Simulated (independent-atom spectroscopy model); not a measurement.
**Data sheet for LiSn from an independent-atom model**

Density 5.08 g/cm³ (from a cell in the Crystallography Open Database); formula mass 126 g/mol; mass fractions Li 5.5 %, Sn 94.5 %.

**Photoelectron survey.** Simulated survey. Each area is atoms × Dirac-Hartree-Slater cross section × dipole angular factor (unpolarised light) × TPP-2M mean free path, with flat transmission and tabulated elemental binding energies, so there are no chemical shifts. The TPP-2M gap parameter is set to 0, which shortens the paths if the solid is an insulator. Listed are full shells bound by more than 14 eV, with kinetic energy above 150 eV and area above 1 % of the strongest (a doublet is listed only if both partners pass the cuts on binding and kinetic energy, and then whole if its stronger partner passes 1 %); Auger lines and the 2s levels of N, O and F are left out, and shallow levels are bands in real solids.

Conditions: photon energy 1486.7 eV, 54.7° between source and analyser.

| binding energy (eV) | assignment | relative intensity |
| --- | --- | --- |
| 23.9 | Sn 4d5/2 | 14.6 |
| 24.9 | Sn 4d3/2 | 10.1 |
| 83.6 | Sn 4p | 23.7 |
| 137.1 | Sn 4s | 6.9 |
| 484.9 | Sn 3d5/2 | 100.0 |
| 493.2 | Sn 3d3/2 | 68.7 |
| 714.6 | Sn 3p3/2 | 53.5 |
| 756.5 | Sn 3p1/2 | 25.1 |
| 884.7 | Sn 3s | 15.8 |

**Photon attenuation.** Computed as the mass-weighted sum of elemental attenuation coefficients from the Elam tables.

```tsv
hν (keV)	μ/ρ (cm²/g)	half-value layer (mm)	photo (%)	coherent (%)	incoherent (%)
4.31	995.3	0.00137	99.5	0.5	0.0
5	800.3	0.00170	99.4	0.6	0.0
15	44.08	0.0310	96.1	3.7	0.2
20	20.29	0.0673	93.8	5.7	0.5
65.1	4.988	0.274	93.8	3.9	2.3
80	2.870	0.476	91.2	4.8	4.0
100	1.591	0.857	87.1	5.9	7.1
122.1	0.9556	1.43	81.7	6.9	11.5
150	0.5820	2.34	74.1	7.8	18.1
284	0.1727	7.90	40.4	8.0	51.6
```

**X-ray optical constants.** Calculated from Henke scattering factors for independent atoms, n = 1 − δ + iβ; rough below about 100 eV and near edges. The attenuation length counts photoabsorption alone, and no critical angle is given where β exceeds 0.3 δ.

```tsv
hν (eV)	δ	β	attenuation length (μm)	critical angle (°)
91.84	4.353e-02	5.342e-02	0.0201	–
183.3	1.124e-02	1.815e-03	0.297	8.59
2984.3	8.806e-05	9.992e-06	3.31	0.760
4560	3.733e-05	1.076e-05	2.01	0.495
6930.3	1.843e-05	2.472e-06	5.76	0.348
8047.8	1.376e-05	1.431e-06	8.57	0.301
11500	6.730e-06	3.784e-07	22.7	0.210
15700	3.580e-06	1.169e-07	53.8	0.153
22162.9	1.773e-06	3.178e-08	140	0.108
```

The total electron density is 1.29 per Å³.

**Electron mean free paths.** Calculated: TPP-2M for λ, Dirac partial waves of free atoms for elastic scattering, and the effective attenuation length L = λ(1 − 0.738 ω), ω being the single-scattering albedo. The TPP-2M gap parameter is set to 0, which shortens the paths if the solid is an insulator. Both formulas are extrapolated above 2 keV.

TPP-2M valence count per formula unit: 5; free-electron plasmon energy 12.9 eV.

| energy (eV) | inelastic λ (nm) | elastic (nm) | transport (nm) | albedo | attenuation length (nm) |
| --- | --- | --- | --- | --- | --- |
| 344 | 1.16 | 0.791 | 2.72 | 0.298 | 0.901 |
| 500 | 1.50 | 0.958 | 3.58 | 0.295 | 1.17 |
| 1400 | 3.25 | 1.67 | 10.7 | 0.232 | 2.69 |
| 2000 | 4.31 | 2.04 | 16.8 | 0.204 | 3.66 |
| 3000 | 5.99 | 2.56 | 28.8 | 0.172 | 5.23 |
| 5000 | 9.13 | 3.47 | 59.4 | 0.133 | 8.23 |
| 6910 | 12.0 | 4.25 | 96.1 | 0.111 | 11.0 |
| 10000 | 16.4 | 5.35 | 167 | 0.089 | 15.3 |
